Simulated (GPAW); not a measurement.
# ZrB2 (P6/mmm) in GPAW: a series of runs, part 2 of 2

GPAW 26.7.0. The steps go on from the part before.

### 4 Single point, PBE

run.py

```python
from ase.dft.bandgap import bandgap
from ase.io import read, write
from ase.units import GPa
from gpaw import GPAW, PW

atoms = read('POSCAR')

calc = GPAW(mode=PW(800),
            xc='PBE',
            kpts={'size': (10, 10, 8), 'gamma': True},
            occupations={'name': 'methfessel-paxton', 'order': 0, 'width': 0.016},
            nbands=20,
            convergence={'density': 1e-05, 'energy': 1e-05},
            maxiter=150,
            txt='gpaw.txt')
atoms.calc = calc
energy = atoms.get_potential_energy()
forces = atoms.get_forces()
stress = atoms.get_stress()
calc.write('gs.gpw')
write('result.traj', atoms)
print(f'Energy: {energy:.6f} eV')
print('Forces (eV/A):')
print(forces.round(4))
print('Stress (GPa):', (stress / GPa).round(3))
print('Fermi level:', round(calc.get_fermi_level(), 4), 'eV')
print(f'Gap: {bandgap(calc)[0]:.4f} eV, direct: {bandgap(calc, direct=True)[0]:.4f} eV')
```

POSCAR

```
ZrB2
1.0
    3.1700000000      0.0000000000      0.0000000000
   -1.5850000000      2.7453005300      0.0000000000
    0.0000000000      0.0000000000      3.5330000000
Zr B
1 2
Direct
    0.0000000000      0.0000000000      0.0000000000
    0.6666666667      0.3333333333      0.5000000000
    0.3333333333      0.6666666667      0.5000000000
```

Potentials or basis: GPAW PAW data sets (gpaw-data 1.2.1), pw.

The run is started by

```console
> OMP_NUM_THREADS=1 python run.py
```

gpaw.txt:

```text
__  _  _
 | _ |_)|_||  |
 |__||  | ||/\| - 26.7.0

Input parameters:
  mode=PW(ecut=800.0),
  convergence={'density': 1e-05, 'energy': 1e-05},
  kpts=MonkhorstPack(size=(10, 10, 8), gamma=True),
  maxiter=150,
  nbands=20,
  occupations=Occupations(name='methfessel-paxton', order=0, width=0.016),
  xc=XC(name='PBE')

Diagonalizing LCAO Hamiltonian
Converting LCAO to pw mode

         B  B

       Zr

Atoms  # Å, Bohr magnetons
|   | symbol |         x |        y |        z |    initial magnetic moments |
|---|--------|-----------|----------|----------|-----------------------------|
| 0 |     Zr |  0.000000 | 0.000000 | 0.000000 | ( 0.0000,  0.0000,  0.0000) |
| 1 |      B |  1.585000 | 0.915100 | 1.766500 | ( 0.0000,  0.0000,  0.0000) |
| 2 |      B | -0.000000 | 1.830200 | 1.766500 | ( 0.0000,  0.0000,  0.0000) |

Unit cell  # Å
| periodic |         x |        y |        z |  lengths |     angles |
|----------|-----------|----------|----------|----------|------------|
|      yes |  3.170000 | 0.000000 | 0.000000 | 3.170000 |  90.000000 |
|      yes | -1.585000 | 2.745301 | 0.000000 | 3.170000 |  90.000000 |
|      yes |  0.000000 | 0.000000 | 3.533000 | 3.533000 | 120.000000 |

Number of symmetries: 24
Symmetry operations  # r_c * U_cc + t_c -> r_c
|    | kind |            matrix            |
|----|------|------------------------------|
|  0 |  σ   |  1, 1, 0,  0,-1, 0,  0, 0, 1 |
|  1 |  C2  |  1, 1, 0,  0,-1, 0,  0, 0,-1 |
|  2 |  C6  |  1, 1, 0, -1, 0, 0,  0, 0, 1 |
|  3 |  S6  |  1, 1, 0, -1, 0, 0,  0, 0,-1 |
|  4 |  E   |  1, 0, 0,  0, 1, 0,  0, 0, 1 |
|  5 |  σ   |  1, 0, 0,  0, 1, 0,  0, 0,-1 |
[... 145 lines left out ...]
convergence criteria:
- Maximum integral of absolute [dens]ity change: 1e-05 electrons / valence electron
- Maximum [total energy] change in last 3 cyles: 1e-05 eV / valence electron
- Maximum integral of absolute [eigenst]ate change: 4e-08 eV^2 / valence electron
maximum number of iterations: 150

SCF iterations
|iter     | |      energy | eigst |  dens |
|---------|-|-------------|-------|-------|
|iter:   1| |  -25.036389 | +0.24 |       |
|iter:   2| |  -24.749579 | -1.75 | -1.00 |
|iter:   3| |  -23.905951 | -1.13 | -1.06 |
|iter:   4| |  -23.909247 | -2.97 | -1.79 |
|iter:   5| |  -23.912825 | -3.72 | -2.10 |
|iter:   6| |  -23.912872 | -4.89 | -2.91 |
|iter:   7| |  -23.912872c| -6.46 | -3.78 |
|iter:   8| |  -23.912872c| -7.76c| -4.34 |
|iter:   9| |  -23.912872c| -8.03c| -5.05c|

Converged in 9 steps
Energy contributions relative to reference atoms: (reference = -99232.550370)

Energy contributions:
  Kinetic:          17.905190
  Coulomb:         -17.141159
  Zero:              0.366662
  External:          0.000000
  Xc:              -25.043489
  Entropy:          -0.000152
  Spinorbit:         0.000000
  ----------------------------
  Free energy:     -23.912948
  Extrapolated:    -23.912872

dipole moment: (-5.772584, -9.998409, -12.867218)  # |e|*Ang

Fermi level: 11.834
Eigenvalues  # (at kpt = [0.000, 0.000, 0.000])
| band index |      eig [eV] | occ [0-2] |
|------------|---------------|-----------|
|          0 |       -36.678 |     2.000 |
|          1 |       -14.872 |     2.000 |
|          2 |       -14.325 |     2.000 |
|          3 |       -14.325 |     2.000 |
|          4 |        -0.772 |     2.000 |
|          5 |         9.333 |     2.000 |
[... 9 lines left out ...]
|         15 |        17.113 |     0.000 |
|         16 |        19.757 |     0.000 |
|        ... |               |           |
|         19 |        31.424 |     0.000 |

No gap
No difference between direct/indirect transitions

Forces  # eV/Ang
|        x |       y |       z |
|----------|---------|---------|
|  0.00000 | 0.00000 | 0.00000 |  # Zr   0
| -0.00000 | 0.00000 | 0.00000 |  # B    1
|  0.00000 | 0.00000 | 0.00000 |  # B    2

Stress tensor  # eV/Ang^3
|        x |        y |         z |
|----------|----------|-----------|
| 0.002538 | 0.000000 |  0.000000 |
| 0.000000 | 0.002538 |  0.000000 |
| 0.000000 | 0.000000 | -0.003594 |

# Writing to gs.gpw (mode='')
```

What came out:

- Free energy: -23.9129 eV
- Pressure: -0.1 GPa
- Band gap on the k mesh: none (metal or under the smearing width)

Stress tensor (GPa, compression positive):
```
-0.41  0.00  0.00
 0.00 -0.41  0.00
 0.00  0.00  0.58
```

Levels at points of the mesh, in eV from the Fermi level:
```csv
k point,band 5,band 6,band 7,band 8,band 9,band 10,band 11,band 12,band 13,band 14
"(0.00, 0.00, 0.00)",-12.61,-2.50,-2.50,-2.45,-2.23,3.52,3.52,4.29,4.29,4.99
"(0.00, 0.00, 0.50)",-10.58,-6.84,-0.84,-0.84,0.46,0.46,0.90,0.90,1.95,5.17
"(0.50, 0.50, 0.00)",-8.83,-8.39,-3.76,-2.93,-2.55,2.35,2.43,5.04,5.11,6.64
"(0.50, 0.50, 0.50)",-9.78,-6.88,-4.48,-4.00,-1.89,3.86,4.21,5.41,6.35,6.59
```

### 5 Relaxation of cell and atoms, r2SCAN

run.py

```python
from ase.filters import FrechetCellFilter
from ase.io import read, write
from ase.optimize import BFGS
from gpaw import GPAW, PW

atoms = read('ZrB2.cif')

calc = GPAW(mode=PW(800),
            xc='MGGA_X_R2SCAN+MGGA_C_R2SCAN',
            kpts={'size': (7, 7, 5), 'gamma': True},
            occupations={'name': 'fermi-dirac', 'width': 0.05},
            nbands=20,
            convergence={'density': 1e-06, 'energy': 1e-06, 'eigenstates': 1e-10},
            maxiter=150,
            txt='gpaw.txt')
atoms.calc = calc
opt = BFGS(FrechetCellFilter(atoms), trajectory='relax.traj', logfile='-')
done = opt.run(fmax=0.01, steps=60)
calc.write('gs.gpw')
write('result.traj', atoms)
print('Converged:', done)
print('Cell:', atoms.cell.cellpar().round(4))
print('Volume:', round(atoms.get_volume(), 4))
print(atoms.get_scaled_positions().round(5))
```

ZrB2.cif

```cif
data_ZrB2
_cell_length_a 3.17000000
_cell_length_b 3.17000000
_cell_length_c 3.53300000
_cell_angle_alpha 90.00000000
_cell_angle_beta 90.00000000
_cell_angle_gamma 120.00000000
_space_group_name_H-M_alt 'P6/mmm'
_space_group_name_Hall '-P 6 2'
_space_group_IT_number 191
loop_
_space_group_symop_operation_xyz
'x,y,z'
'-x,-y,-z'
'x-y,x,z'
'-x+y,-x,-z'
'-y,x-y,z'
'y,-x+y,-z'
'-x,-y,z'
'x,y,-z'
'-x+y,-x,z'
'x-y,x,-z'
'y,-x+y,z'
'-y,x-y,-z'
'-y,-x,-z'
'y,x,z'
'-x,-x+y,-z'
'x,x-y,z'
'-x+y,y,-z'
'x-y,-y,z'
'y,x,-z'
'-y,-x,z'
'x,x-y,-z'
'-x,-x+y,z'
'x-y,-y,-z'
'-x+y,y,z'
loop_
_atom_site_label
_atom_site_type_symbol
_atom_site_symmetry_multiplicity
_atom_site_Wyckoff_symbol
_atom_site_fract_x
_atom_site_fract_y
_atom_site_fract_z
_atom_site_occupancy
Zr1 Zr 1 a 0.0000000000 0.0000000000 0.0000000000 1
B1 B 2 d 0.6666666667 0.3333333333 0.5000000000 1
```

The run is started by

```console
> OMP_NUM_THREADS=1 python run.py
```

It converged, with:

| Property | Result |
| --- | --- |
| Free energy | -36.5335 eV |
| Relaxed volume | 10.28 Å³/atom |
| Relaxed cell | a = 3.168 Å, b = 3.168 Å, c = 3.547 Å, α = 90.00°, β = 90.00°, γ = 120.00° |
| Space group after relaxing (to 0.05 Å) | P6/mmm (No. 191) |
| Energy gained by relaxing | 0.2 meV/atom |
| Ionic steps | 5 |
| Pressure after relaxing | 0.0 GPa |
| Band gap on the k mesh | none (metal or under the smearing width) |

Step by step:
```csv
step,energy change (eV),largest force (eV/Å),pressure (GPa),volume (Å³)
1,0.0000,0.0000,0.58,30.75
2,-0.0001,0.0000,0.46,30.76
3,-0.0005,0.0000,-0.23,30.86
4,-0.0005,0.0000,-0.22,30.85
5,-0.0005,0.0000,-0.03,30.83
```

Final structure:
```yaml
crystal:
  lattice:
    - [3.16827, 0.00000, 0.00000]
    - [-1.58413, 2.74380, 0.00000]
    - [0.00000, 0.00000, 3.54685]
  atoms:
    - { symbol: Zr, position: [0.00000, 0.00000, 0.00000] }
    - { symbol: B, position: [0.66667, 0.33333, 0.50000] }
    - { symbol: B, position: [0.33333, 0.66667, 0.50000] }
```

Levels at points of the mesh, in eV from the Fermi level:
```
           k point  band 5  band 6  band 7  band 8  band 9  band 10  band 11  band 12  band 13  band 14
(0.00, 0.00, 0.00)  -13.31   -2.44   -2.44   -2.36   -2.33     3.90     3.90     4.69     4.69     5.31
```

Caveat: the real-space grid changes only in steps as the cell moves; the PAW data sets were made with another functional, which shifts forces and pressure a little.

### 6 The runs side by side

| task | level | cell | k mesh | smearing | optimizer | fmax | max steps | gap on the mesh (eV) | pressure (GPa) |
| --- | --- | --- | --- | --- | --- | --- | --- | --- | --- |
| single point | PBE | as given | 10 × 10 × 8 | gaussian 0.014 eV | - | - | - | none | -0.1 |
| single point | PBE | as given | 10 × 10 × 8 | gaussian 0.015 eV | - | - | - | none | -0.1 |
| single point | PBE | as given | 10 × 10 × 8 | gaussian 0.016 eV | - | - | - | none | -0.1 |
| relaxation of cell and atoms | r2SCAN | relaxed | 7 × 7 × 5 | fermi-dirac 0.05 eV | BFGS | 0.01 eV/Å | 60 | none | 0.0 |

Alike in all rows: potentials or basis GPAW PAW data sets (gpaw-data 1.2.1), pw; no spin polarisation; cutoff (eV) 800.

Every run on the cell as given and a fine mesh finds a metal.

Caveats: the real-space grid changes only in steps as the cell moves (some runs); the PAW data sets were made with another functional, which shifts forces and pressure a little (some runs).

Absolute energies hang on the potentials; compare differences alone.
